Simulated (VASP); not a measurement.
# Te2Pd (Merenskyite) (P-3m1) in VASP: further runs

Runs on Te2Pd (Merenskyite). Level: PBEsol. Tasks: relaxation of cell and atoms, relaxation of shape and atoms at fixed volume.

Program: VASP 6.6.1. These are calculated values, not measurements. Logs are shortened: lines on timing, memory, paths and dates and some standing lists are left out, and cuts for length are marked.

## (1) The crystal as given

Symmetry: P-3m1, No. 164, trigonal system. The conventional cell has a = 4.041 Å, b = 4.041 Å, c = 5.064 Å, α = 90.00°, β = 90.00°, γ = 120.00°. Around Te (site symmetry 3m) lie 3 Pd at 2.70 Å. Around Pd (site symmetry -3m) lie 6 Te at 2.70 Å.

## (2) Relaxation of cell and atoms, PBEsol

Input file INCAR:

```
  PREC = Accurate
  ENCUT = 600
  EDIFF = 1E-7
  ISMEAR = 1
  SIGMA = 0.1
  LREAL = False
  LASPH = True
  NELM = 80
  ALGO = Normal
  ISIF = 3
  LWAVE = False
  LCHARG = False
  GGA = PS
  IBRION = 2
  NSW = 90
  EDIFFG = -0.005
```

Input file KPOINTS:

```
regular mesh
0
Gamma
  12 12 7
```

Input file POSCAR:

```
Te2Pd                                   
1.0
    4.0409685042     -0.0000000000     -0.0000000000
   -2.0204842521      3.4995813805      0.0000000000
   -0.0000000000      0.0000000000      5.0636949693
  Te              Pd            
     2     1
Direct
     0.3333333332999970    0.6666666667000030    0.2672248580799798
     0.6666666667000030    0.3333333332999970    0.7327751419200201
     0.0000000000000000    1.0000000000000000    0.0000000000000000
```

Potentials or basis: VASP PAW PBE potentials, release 64 (Te, Pd).

The run is started by

```console
> cat potpaw_PBE.64/Te/POTCAR potpaw_PBE.64/Pd/POTCAR > POTCAR
> mpirun -np 1 vasp_std > vasp.out
```

OUTCAR:

```text
PREC = Accurate
   ENCUT = 600
   EDIFF = 1E-7
   ISMEAR = 1
   LREAL = False
   LASPH = True
   NELM = 80
   ISIF = 3
   GGA = PS
   IBRION = 2
   NSW = 90
   EDIFFG = -0.005

 ion  position               nearest neighbor table
   1  0.333  0.667  0.267-   3 2.70   3 2.70   3 2.70   2 3.32   2 3.32   2 3.32   2 3.57   2 3.57
                             2 3.57
   2  0.667  0.333  0.733-   3 2.70   3 2.70   3 2.70   1 3.32   1 3.32   1 3.32   1 3.57   1 3.57
                             1 3.57
   3  0.000  0.000  0.000-   1 2.70   2 2.70   1 2.70   2 2.70   2 2.70   1 2.70

  LATTYP: Found a hexagonal cell.
 ALAT       =     4.0409685042
 C/A-ratio  =     1.2530894423

  Lattice vectors:

 A1 = (   4.0409685042,   0.0000000000,   0.0000000000)
 A2 = (  -2.0204842521,   3.4995813805,   0.0000000000)
 A3 = (   0.0000000000,   0.0000000000,   5.0636949693)

Analysis of symmetry for initial positions (statically):
=====================================================================
 Subroutine PRICEL returns:
 Original cell was already a primitive cell.

 Routine SETGRP: Setting up the symmetry group for a
 hexagonal supercell.

 Subroutine GETGRP returns: Found 12 space group operations
 (whereof 12 operations were pure point group operations)
 out of a pool of 24 trial point group operations.

The static configuration has the point symmetry D_3d.

Analysis of symmetry for dynamics (positions and initial velocities):
=====================================================================
 Subroutine PRICEL returns:
 Original cell was already a primitive cell.

 Routine SETGRP: Setting up the symmetry group for a
 hexagonal supercell.

 Subroutine GETGRP returns: Found 12 space group operations
 (whereof 12 operations were pure point group operations)
 out of a pool of 24 trial point group operations.

The dynamic configuration has the point symmetry D_3d.

 Subroutine INISYM returns: Found 12 space group operations
 (whereof 12 operations are pure point group operations),
 and found     1 'primitive' translations

----------------------------------------------------------------------------------------

                                     Primitive cell

  volume of cell :      71.6092

  direct lattice vectors                    reciprocal lattice vectors
     4.040968504  0.000000000  0.000000000     0.247465428  0.142874231  0.000000000
    -2.020484252  3.499581381  0.000000000     0.000000000  0.285748463  0.000000000
     0.000000000  0.000000000  5.063694969     0.000000000  0.000000000  0.197484249

  length of vectors
     4.040968504  4.040968504  5.063694969     0.285748463  0.285748463  0.197484249

  position of ions in fractional coordinates (direct lattice)
     0.333333333  0.666666667  0.267224858
     0.666666667  0.333333333  0.732775142
     0.000000000  0.000000000  0.000000000

  ion indices of the primitive-cell ions
   primitive index   ion index
                 1           1
                 2           2
                 3           3

----------------------------------------------------------------------------------------

 KPOINTS: regular mesh

Automatic generation of k-mesh.
 Grid dimensions read from file:
 generate k-points for:   12   12    7

 Generating k-lattice:

  Cartesian coordinates                     Fractional coordinates (reciprocal lattice)
     0.020622119  0.011906186  0.000000000     0.083333333  0.000000000  0.000000000
     0.000000000  0.023812372  0.000000000     0.000000000  0.083333333  0.000000000
     0.000000000  0.000000000  0.028212036     0.000000000  0.000000000  0.142857143

  Length of vectors
[... 71 lines left out ...]
   EFERMI_NEDOS =   21; number of points for ismear=-14 and -15
   IALGO  =     38    algorithm
   IMIX   =      4    mixing-type and parameters
     AMIX     =   0.40;   BMIX     =  1.00
     AMIX_MAG =   1.60;   BMIX_MAG =  1.00
  volume/ion in A,a.u.               =      23.87       161.08
  Fermi-wavevector in a.u.,A,eV,Ry     =   1.104653  2.087492 16.602633  1.220259
  Thomas-Fermi vector in A             =   2.241129
   LORBIT       =      0    0 simple, 1 ext, 2 COOP (PROOUT), +10 PAW based schemes
   GGA     = PS    functional components
   LHFCALC =     F    Hartree Fock is set to
   AEXX    =    0.0000 exact exchange contribution
   IVDW    =     0    specifies the selected vdW correction
   LEPSILON=     F    determine dielectric tensor
   LRPA    =     F    only Hartree local field effects (RPA)
 conjugate gradient relaxation of ions
 non-spin polarized calculation
 Methfessel and Paxton  Order N= 1 SIGMA  =   0.10
  energy-cutoff  :      600.00
  volume of cell :       71.61
 maximum number of plane-waves:      2412
   NGX = 17   NGY = 17   NGZ = 21

--------------------------------------- Ionic step        1  -------------------------------------------

 number of electron      21.9999998 magnetization

 Free energy of the ion-electron system (eV)
  ---------------------------------------------------
  ext. energy  EPLUGINS =         0.00000000
  ---------------------------------------------------
  free energy    TOTEN  =       -14.12637444 eV

  energy without entropy =      -14.12484787  energy(sigma->0) =      -14.12586558

------------------------ aborting loop because EDIFF is reached ----------------------------------------

  FORCE on cell =-STRESS in cart. coord.  units (eV):
  Direction    XX          YY          ZZ          XY          YZ          ZX
  --------------------------------------------------------------------------------------
  -------------------------------------------------------------------------------------
  Total       -0.0001489     -0.0001489     -0.0022080      0.0000000      0.0000000      0.0000000
  in kB       -0.0033314     -0.0033314     -0.0494010      0.0000000      0.0000000      0.0000000
  external PRESSURE =      -0.0186879 kB  Pullay stress =       0.0000000 kB

 VOLUME and BASIS-vectors are now :
 -----------------------------------------------------------------------------
  energy-cutoff  :      600.00
  volume of cell :       71.61
      direct lattice vectors                 reciprocal lattice vectors
     4.040968504  0.000000000  0.000000000     0.247465428  0.142874231  0.000000000
    -2.020484252  3.499581381  0.000000000     0.000000000  0.285748463  0.000000000
     0.000000000  0.000000000  5.063694969     0.000000000  0.000000000  0.197484249

 POSITION                                       TOTAL-FORCE (eV/Angst)
 -----------------------------------------------------------------------------------
     -0.00000      2.33305      1.35315         0.000000     -0.000000     -0.005961
      2.02048      1.16653      3.71055        -0.000000      0.000000      0.005961
      0.00000      0.00000      0.00000         0.000000      0.000000      0.000000
 -----------------------------------------------------------------------------------
    total drift:                                0.000000     -0.000000      0.000000

  FREE ENERGIE OF THE ION-ELECTRON SYSTEM (eV)
  ---------------------------------------------------
  free  energy   TOTEN  =       -14.1263744370 eV

  energy  without entropy=      -14.1248478727  energy(sigma->0) =      -14.12586558

--------------------------------------- Ionic step        2  -------------------------------------------

 number of electron      21.9999998 magnetization

 Free energy of the ion-electron system (eV)
  ---------------------------------------------------
  ext. energy  EPLUGINS =         0.00000000
  ---------------------------------------------------
  free energy    TOTEN  =       -14.12637761 eV

  energy without entropy =      -14.12485844  energy(sigma->0) =      -14.12587122

 E-fermi :   8.3751     XC(G=0): -10.7363

 val. band max:        8.3746817083   @ k =   0.4167   0.0833   0.0000
 cond. band min:       8.3791521562   @ k =   0.5000   0.0000   0.0000
 fundamental gap:      0.0044704479
 Fermi energy:         8.3750990441

 k-point     1 :       0.0000    0.0000    0.0000
  band No.  band energies     occupation
      1      -5.2869      2.00000
      2      -1.7688      2.00000
      3       2.1808      2.00000
      4       3.2690      2.00000
      5       3.2690      2.00000
      6       4.9605      2.00000
      7       4.9605      2.00000
      8       6.0308      2.00000
      9       8.2975      1.96717
     10       8.2975      1.96717
     11       8.9753     -0.00000
     12       8.9753     -0.00000
     13      10.3177     -0.00000
     14      11.2872      0.00000
[... 401 lines left out ...]
      2      -2.1779      2.00000
      3       2.5686      2.00000
      4       3.3615      2.00000
      5       3.7472      2.00000
      6       4.5850      2.00000
      7       4.8913      2.00000
      8       5.7292      2.00000
      9       6.6154      2.00000
     10       7.6766      2.00000
     11       8.9402     -0.00000
     12       9.1801     -0.00000
     13       9.7479     -0.00000
     14      12.5846      0.00000
     15      13.5601      0.00000

 [... further k-points ...]

------------------------ aborting loop because EDIFF is reached ----------------------------------------

  FORCE on cell =-STRESS in cart. coord.  units (eV):
  Direction    XX          YY          ZZ          XY          YZ          ZX
  --------------------------------------------------------------------------------------
  -------------------------------------------------------------------------------------
  Total        0.0029492      0.0029492     -0.0000806      0.0000000      0.0000000      0.0000000
  in kB        0.0659866      0.0659866     -0.0018025      0.0000000      0.0000000      0.0000000
  external PRESSURE =       0.0433902 kB  Pullay stress =       0.0000000 kB

 VOLUME and BASIS-vectors are now :
 -----------------------------------------------------------------------------
  energy-cutoff  :      600.00
  volume of cell :       71.61
      direct lattice vectors                 reciprocal lattice vectors
     4.040958829  0.000000000  0.000000000     0.247466020  0.142874574 -0.000000000
    -2.020479414  3.499573001  0.000000000    -0.000000000  0.285749147 -0.000000000
     0.000000000  0.000000000  5.063515177     0.000000000  0.000000000  0.197491262

 POSITION                                       TOTAL-FORCE (eV/Angst)
 -----------------------------------------------------------------------------------
     -0.00000      2.33305      1.35281         0.000000     -0.000000     -0.003335
      2.02048      1.16652      3.71071        -0.000000      0.000000      0.003335
      0.00000      0.00000      0.00000        -0.000000     -0.000000      0.000000
 -----------------------------------------------------------------------------------
    total drift:                                0.000000     -0.000000      0.000000

  FREE ENERGIE OF THE ION-ELECTRON SYSTEM (eV)
  ---------------------------------------------------
  free  energy   TOTEN  =       -14.1263776138 eV

  energy  without entropy=      -14.1248584368  energy(sigma->0) =      -14.12587122

 reached required accuracy - stopping structural energy minimisation
```

Run time: 2.4 min. Hardware: 1 thread of Intel Xeon Platinum 8488C (Sapphire Rapids), shared host; peak memory 0.3 GiB.

Results:

```yaml
Free_energy: -14.1264 eV
Energy_gained_by_relaxing: 0.0 meV/atom
Ionic_steps: 2
Pressure_after_relaxing: 0.0 GPa
Largest_force_after_relaxing: 0.003 eV/Å
Band_gap_on_the_k_mesh: none (metal or under the smearing width)
```

Forces on the atoms (eV/Å):
```
Te   0.000  0.000 -0.003
Te   0.000  0.000  0.003
Pd   0.000  0.000  0.000
```

Final structure:
```cif
data_structure
_symmetry_space_group_name_H-M 'P 1'
_symmetry_Int_Tables_number 1
_cell_length_a 4.0410
_cell_length_b 4.0410
_cell_length_c 5.0635
_cell_angle_alpha 90.000
_cell_angle_beta 90.000
_cell_angle_gamma 120.000
_cell_volume 71.61
loop_
_atom_site_label
_atom_site_type_symbol
_atom_site_fract_x
_atom_site_fract_y
_atom_site_fract_z
_atom_site_occupancy
Te1 Te 0.33333 0.66667 0.26717 1
Te2 Te 0.66667 0.33333 0.73283 1
Pd1 Pd 0.00000 0.00000 0.00000 1
```

Caveat: the PAW data sets were made with another functional, which shifts forces and pressure a little. The run has no spin-orbit coupling, so splittings on Te are missing.

(Continued in part 2 of 2.)
